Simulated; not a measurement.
Runs of the program on B2W. Symmetry: P6/mmm, No. 191, hexagonal system. Conventional cell: a = 3.020 Å, b = 3.020 Å, c = 3.050 Å, α = 90.00°, β = 90.00°, γ = 120.00°. W (site symmetry 6/mmm) is surrounded by 12 B at 2.32 Å. Around B (site symmetry -6m2) lie 3 B at 1.74 Å.

```tsv
level	cutoff (eV)	gap on the mesh (eV)	pressure (GPa)
HF	420	none	(a)
r2SCAN50	500	none	21.7
r2SCANh	500	none	30.6
r2SCAN0	500	none	27.1
```

Alike in all rows: task single point; potentials or basis built-in PAW; no spin polarisation; cell as given; k mesh 5 × 5 × 5; smearing fermi-dirac 0.05 eV; the mesh is coarse, so values aren't converged.

Q: Estimate the missing entries.

A: (a) 38.1.

Caveats: all runs use coarse meshes; the PAW data sets come from PBE, with cores solved anew for the run's functional, which leaves a small shift of forces and pressure; the thresholds are loose for stress; so large a pressure means that the cell lies far from this level's equilibrium, or that cutoff or potentials fall short (some runs); the pressure on the cell as given is tens of GPa (some runs).

A k mesh can miss the band edges, and the runs leave out spin-orbit coupling on W.

A gap of «none» marks a metal or a gap under the smearing width.

Wall times with 3 atoms in the input: r2SCANh single point, 9.2 s; r2SCAN0 single point, 9.5 s; r2SCAN50 single point, 11 s; HF single point, 18 s. They ran on one NVIDIA H100 GPU, with 2 threads of AMD EPYC 7R13 (Zen 3). Each time covers all that its run computed. The hosts were shared, so the times are rough. The program was a development build.
